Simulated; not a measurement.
TaS2:

```
Ta S
1.0
     3.35000    0.00000    0.00000
    -1.67500    2.90119    0.00000
     0.00000    0.00000    5.86000
Ta S
1 2
Direct
  0.00000 0.00000 0.00000
  0.66667 0.33333 0.75000
  0.33333 0.66667 0.25000
```

- Program: an electronic-structure code
- Task: relaxation of cell and atoms
- Functional: RPBE
- Potentials or basis: built-in PAW
- Cutoff: 420 eV (not typed: the program's choice for these potentials)
- k mesh: 9 × 9 × 5
- Occupations: fermi-dirac, width 0.05 eV
- Spin: no spin polarisation

At the start: volume 18.98 Å³/atom.

How do energy, volume and symmetry change on relaxing?

It ends after 14 steps and the volume is 25.97 Å³/atom (+36.8 %); space group P-3m1 (No. 164, to 0.05 Å).

Step by step:
| step | energy change (eV) | largest force (eV/Å) | volume (Å³) |
| --- | --- | --- | --- |
| 1 | 0.0000 | 1.3181 | 56.95 |
| 2 | -0.1880 | 0.4702 | 62.09 |
| 3 | -0.2345 | 0.1908 | 66.12 |
| 4 | -0.2622 | 0.1838 | 67.55 |
| 5 | -0.2742 | 0.0479 | 69.68 |
| 6 | -0.2765 | 0.0441 | 71.44 |
| 7 | -0.2767 | 0.0019 | 71.75 |
| 8 | -0.2892 | 0.0058 | 71.75 |
| 9 | -0.2924 | 0.0038 | 73.25 |
| 10 | -0.2948 | 0.0504 | 76.13 |
| 11 | -0.2951 | 0.0010 | 76.77 |
| 12 | -0.2950 | 0.0055 | 77.74 |
| 13 | -0.2950 | 0.0006 | 77.92 |
| 14 | -0.2966 | 0.0004 | 77.92 |

Final structure:
```
Ta S
1.0
     3.40794    0.00000    0.00000
    -1.70397    2.95136    0.00000
     0.00000    0.00000    7.74746
Ta S
1 2
Direct
  0.00000 0.00000 0.00000
  0.66667 0.33333 0.80199
  0.33333 0.66667 0.19801
```

Caveat: the volume moved by over 15 %; the plane-wave basis is chosen anew once the cell has moved, so the energies of steps on either side of that aren't comparable; this functional lacks dispersion, which binds the layers, so the pressure and a relaxed spacing across them are unreliable, and here the layers came unbound; the volume moved by +37 % from the deposited cell, more than functionals usually miss; the PAW data sets come from PBE, with cores solved anew for the run's functional, which leaves a small shift of forces and pressure.

The RPBE cell relaxation behind this (3 atoms in its input) needed 31 s on 2 threads of Intel Xeon at 2.7 GHz, with a peak memory of 0.41 GiB. Launch command: `dft run input.yaml --threads 2 --pin off --max-ram 5632MiB --backend cpu --events-out ev --progress --plain --runs-dir out`. The host was shared, so the time is rough. The program was a development build.
